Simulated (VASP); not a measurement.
Set up this calculation in VASP 6.6.1, as the native input.

```yaml
Task: relaxation of cell and atoms
Functional: BLYP
Potentials_or_basis: VASP PAW PBE potentials, release 64 (Cd, O)
Cutoff: 600 eV
k_mesh: 8 × 8 × 5
Occupations: fermi-dirac, width 0.05 eV
Spin: no spin polarisation
Further_INCAR_settings: ALGO = Fast; EDIFF = 1e-07; IBRION = 2; EDIFFG = -0.01; NSW = 60; ISIF = 3
```

The structure of CdO lies in POSCAR:

```
CdO
1.0
    3.6438946123      0.0000000000      0.0000000000
   -1.8219473062      3.1557053030      0.0000000000
    0.0000000000      0.0000000000      5.7284941100
Cd O
2 2
Direct
    0.3333333333      0.6666666667      0.9986615200
    0.6666666667      0.3333333333      0.4986615200
    0.3333333333      0.6666666667      0.3862384800
    0.6666666667      0.3333333333      0.8862384800
```

Measurements of this composition are mostly on another form, of space group No. 225.

One way to write it, as run:

INCAR

```
SYSTEM = CdO
AGGAC    = 1.0          
AGGAX    = 1.0          
ALDAC    = 0.0          
ALDAX    = 1.0          
ALGO     = Fast           ! electronic algorithm
EDIFF    = 1E-7           ! SCF threshold, eV
EDIFFG   = -0.01          ! ionic threshold
ENCUT    = 600            ! plane-wave cutoff, eV
GGA      = B5             ! functional
IBRION   = 2              ! ionic algorithm
ISIF     = 3              ! what is computed and relaxed
ISMEAR   = -1             ! smearing method
LASPH    = .True.         ! aspherical terms in the spheres
LCHARG   = .False.        ! write CHGCAR
LREAL    = .False.        ! projectors in reciprocal space
LWAVE    = .False.        ! write WAVECAR
NELM     = 60             ! most SCF steps
NSW      = 60             ! ionic steps
PREC     = Accurate       ! precision mode
SIGMA    = 0.05           ! smearing width, eV
```

KPOINTS

```
k-points
0
Gamma
  8 8 5
  0 0 0
```

Potentials or basis: VASP PAW PBE potentials, release 64 (Cd, O).

The run is started by

```sh
$ cat potpaw_PBE.64/Cd/POTCAR potpaw_PBE.64/O/POTCAR > POTCAR
$ mpirun -np 1 vasp_std > vasp.out
```

Results of the run:

```yaml
Relaxed_volume: 17.73 Å³/atom
Relaxed_cell: a = 3.718 Å, b = 3.718 Å, c = 5.927 Å, α = 90.00°, β = 90.00°, γ = 120.00°
Space_group_after_relaxing_to_0.05_Å: P6_3mc (No. 186)
Energy_gained_by_relaxing: 27.4 meV/atom
Ionic_steps: 13
Pressure_after_relaxing: 0.0 GPa
Band_gap_on_the_k_mesh: none (metal or under the smearing width)
```

Caveat: the PAW data sets were made with another functional, which shifts forces and pressure a little.

Wall time 9.3 min on 1 thread of Intel(R) Xeon(R) Platinum 8488C (Sapphire Rapids), with other jobs on the host, peak memory 0.22 GiB.
